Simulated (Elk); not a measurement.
## Hf: equation of state with PBEsol

The system is Hf.

```
CELL_PARAMETERS angstrom
0.00000 2.22000 2.22000
2.22000 0.00000 2.22000
2.22000 2.22000 0.00000
ATOMIC_POSITIONS crystal
Hf 0.00000 0.00000 0.00000
```

This isn't the form of Hf at room conditions, which is hcp.

| Quantity | Value |
| --- | --- |
| Program | Elk 11.2.3 (patched build) |
| Task | equation of state |
| Functional | PBEsol |
| Potentials or basis | APW+lo converged |
| rgkmax | 10 |
| k mesh | 10 × 10 × 10 |
| Occupations | fermi-dirac, width 0.05 eV |
| Spin | no spin polarisation |
| Muffin-tin radii | Hf 2.78 bohr |
| gmaxvr | 20 |
| lmaxapw | 10 |
| lmaxo | 8 |
| nrmtscf | 1.5 |
| nxlo | 2 |
| lorbcnd | yes |
| nempty | 8 |
| epspot | 1e-06 |
| epsengy | 1e-05 |
| maxscl | 120 |
| tforce | yes |

The equilibrium volume is 21.54 Å³/atom. The bulk modulus is 112 GPa and the pressure derivative of the bulk modulus is 4.1.

Energy against volume, from the lowest point:
```
volume (Å³/atom)  energy (meV/atom)
          20.569              16.33
          21.007               4.68
          21.444               0.00
          21.882               1.77
          22.320               9.16
          22.757              21.75
          23.195              39.00
```

All runs of the series together: 99 s on 2 threads of Arm Neoverse V2, with other jobs on the host.

Spin-orbit coupling is left out, which matters for the levels of Hf.
